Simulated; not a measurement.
The system is CaSnO3.

```xyz
5
Lattice="4.0664 0.0000 0.0000 0.0000 4.0664 0.0000 0.0000 0.0000 4.0664" Properties=species:S:1:pos:R:3 pbc="T T T"
Sn    2.0332    2.0332    2.0332
Ca    0.0000    0.0000    0.0000
O     2.0332    0.0000    2.0332
O     2.0332    2.0332    0.0000
O     0.0000    2.0332    2.0332
```

The cell comes from a database or a generator and needn't be the stable form of this composition.

* Program: an electronic-structure code
* Task: single point
* Functional: PBE
* Potentials or basis: built-in PAW
* Cutoff: 420 eV (not typed: the program's choice for these potentials)
* k mesh: 7 × 7 × 7
* Occupations: fermi-dirac, width 0.05 eV
* Spin: no spin polarisation

On this cell: pressure -0.5 GPa; largest force zero by symmetry; band gap on the k mesh 1.42 eV, indirect (least direct gap 2.34 eV).

The same run follows on a disturbed copy (atoms moved at random, drawn with an rms of 0.05 Å):

```
CELL_PARAMETERS angstrom
4.06642 0.00000 0.00000
0.00000 4.06642 0.00000
0.00000 0.00000 4.06642
ATOMIC_POSITIONS crystal
Sn 0.49356 0.50100 0.51407
Ca 0.99026 0.99891 0.00001
O 0.48789 0.00628 0.51182
O 0.49813 0.50275 0.01135
O 0.00794 0.49790 0.49240
```

Question: What changes?

Answer: The energy moves by +12.7 meV/atom; pressure 0.0 GPa; largest force 1.565 eV/Å; band gap on the k mesh 1.43 eV, indirect (least direct gap 2.34 eV).

Forces on the atoms (eV/Å):
```
Sn   1.070  0.383 -0.338
Ca   0.045  0.022  0.145
O    0.223 -0.586  0.132
O    0.218  0.089 -0.075
O   -1.556  0.092  0.136
```

Stress tensor (GPa, compression positive):
```
 0.45 -0.02  0.20
-0.02 -0.15  0.01
 0.20  0.01 -0.34
```

Caveats: odd divisions of the mesh miss points on the zone boundary, where band edges often lie, so the gap on the mesh can be too wide; spin-orbit coupling is left out, which moves the levels of the heavy elements.

A k mesh can miss the band edges.

Run times: of two timed runs behind this (PBE single point; inputs of 5 atoms), the shorter needed 1.6 s of wall time and the longer 27 s, on 2 threads of Intel Xeon at 2.5 GHz (Skylake/Cascade Lake). Launch command: `dft run input.yaml --threads 2 --pin off --max-ram 5120MiB --backend cpu --events-out ev --progress --plain --runs-dir out`. The hosts were shared, and the program was a development build.
